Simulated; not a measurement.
**Relaxing Sr3AsN**

Method: DFT PBEsol, scalar-relativistic, plane waves, PAW. Cutoff 420 eV, Γ-centred k mesh, Gaussian smearing, no spin polarisation in the final step.

The start is a database structure of Sr3AsN, space group Pm-3m (No. 221).

```xyz
5
Lattice="5.0957 0.0000 0.0000 0.0000 5.0957 0.0000 0.0000 0.0000 5.0957" Properties=species:S:1:pos:R:3 pbc="T T T"
Sr    0.0000    2.5478    2.5478
Sr    2.5478    0.0000    2.5478
Sr    2.5478    2.5478    0.0000
As    0.0000    0.0000    0.0000
N     2.5478    2.5478    2.5478
```

Steps on the 8×8×8 mesh (5 atoms). 5 of 6 steps are shown, and the free energy counts from the last. Trial steps that were taken back and renewals of the plane-wave basis can be among the rows.

```csv
step,ΔF (meV/atom),V (Å³/atom),P (GPa)
1,4.2,26.46,-1.56
2,0.8,25.17,1.01
3,-0.3,25.66,-0.05
4,0.0,25.66,-0.07
6,0.0,25.63,0.00
```

A final relaxation ran on a 8×8×8 mesh. The relaxed crystal, Pm-3m (No. 221):

```
Sr As N
1.0
     5.04137    0.00000    0.00000
     0.00000    5.04137    0.00000
     0.00000    0.00000    5.04137
Sr As N
3 1 1
Direct
  0.00000 0.50000 0.50000
  0.50000 0.00000 0.50000
  0.50000 0.50000 0.00000
  0.00000 0.00000 0.00000
  0.50000 0.50000 0.50000
```

```yaml
Volume_per_atom: 25.63 Å³
Density: 4.56 g/cm³
Energy_over_the_elements: -0.934 eV/atom
Gap_on_the_8×8×8_mesh: 0.38 eV
```

Energies over the elements count from the elements' standard structures at the same level (N₂ as a molecule), with no empirical corrections.

The final run used a 8×8×8 mesh on its 5-atom cell and 0.02 eV smearing.

A structure relaxed within its symmetry needn't be a true minimum.

Cost: 2 runs of about 0.77 core-minutes in all, on Arm Neoverse V2 (shared hosts).